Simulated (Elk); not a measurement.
**Density of states of MgI2**

```cif
data_structure
_symmetry_space_group_name_H-M 'P 1'
_symmetry_Int_Tables_number 1
_cell_length_a 4.1957
_cell_length_b 4.1957
_cell_length_c 7.1057
_cell_angle_alpha 90.000
_cell_angle_beta 90.000
_cell_angle_gamma 120.000
_cell_volume 108.33
loop_
_atom_site_label
_atom_site_type_symbol
_atom_site_fract_x
_atom_site_fract_y
_atom_site_fract_z
_atom_site_occupancy
Mg1 Mg 0.00000 0.00000 0.00000 1
I1 I 0.33333 0.66667 0.23408 1
I2 I 0.66667 0.33333 0.76592 1
```

The runs use the primitive cell with vectors (4.196, 0.000, 0.000), (-2.098, 3.634, 0.000), (0.000, 0.000, 7.106) Å, to which the k mesh refers.

The cell is the one relaxed in the Materials Project (mp-23205), not relaxed further here; entries there can be hypothetical.

Spin–orbit coupling is left out, though it moves levels of the heavy atoms by tenths of an eV or more.

The calculation used Elk 11.2.3 with local patches, DFT, PBE, all-electron APW+lo, Dirac cores, scalar-relativistic bands.

The runs use a Γ-centred 7×7×4 k mesh, Fermi–Dirac smearing of 0.0136 eV, R·Kmax = 8 on the mean sphere radius, lmax = 10, no spin polarisation; Elk's stock basis has no local orbital for empty d or f shells, so empty levels can lie too high; no run of a second program bears this one out, and levels, gaps and moments can depend on Elk's basis and start.

Problem. Which of the resolved shells contributes most in the top eV of the valence band?

Solution. I p, with 64 % of all states there; Mg p follows with 1 %.

Problem. Tabulate the density of states.

Solution. States per eV and cell, averaged over 0.6 eV, from -3.9 to 4.0 eV, with energies (bin centres) from the valence-band top; empty bins are left out. The partial columns, the largest 5 alone, are parts inside the muffin-tin spheres by angular momentum, or the part between the spheres (interstitial), summed over atoms of an element.
```json
{"E (eV)": "-3.7", "total": "0.19", "I p": "0.08", "interstitial": "0.09", "Mg s": "0.02", "Mg p": "0.00", "I s": "0.00"}
{"E (eV)": "-3.1", "total": "2.73", "I p": "1.11", "interstitial": "1.32", "Mg s": "0.21", "Mg p": "0.01", "I s": "0.06"}
{"E (eV)": "-2.6", "total": "2.67", "I p": "1.23", "interstitial": "1.28", "Mg s": "0.05", "Mg p": "0.06", "I s": "0.04"}
{"E (eV)": "-2.0", "total": "2.06", "I p": "1.05", "interstitial": "0.92", "Mg s": "0.01", "Mg p": "0.05", "I s": "0.01"}
{"E (eV)": "-1.4", "total": "3.77", "I p": "2.08", "interstitial": "1.55", "Mg s": "0.01", "Mg p": "0.08", "I s": "0.01"}
{"E (eV)": "-0.8", "total": "5.04", "I p": "3.11", "interstitial": "1.82", "Mg s": "0.01", "Mg p": "0.05", "I s": "0.01"}
{"E (eV)": "-0.2", "total": "4.15", "I p": "2.73", "interstitial": "1.36", "Mg s": "0.00", "Mg p": "0.02", "I s": "0.00"}
{"E (eV)": "0.3", "total": "0.16", "I p": "0.11", "interstitial": "0.05", "Mg s": "0.00", "Mg p": "0.00", "I s": "0.00"}
{"E (eV)": "3.8", "total": "0.71", "I p": "0.09", "interstitial": "0.39", "Mg s": "0.16", "Mg p": "0.00", "I s": "0.01"}
```

Cost: the Elk run behind this (3 atoms in its input) took 85 s of wall time on one thread (processor not recorded).
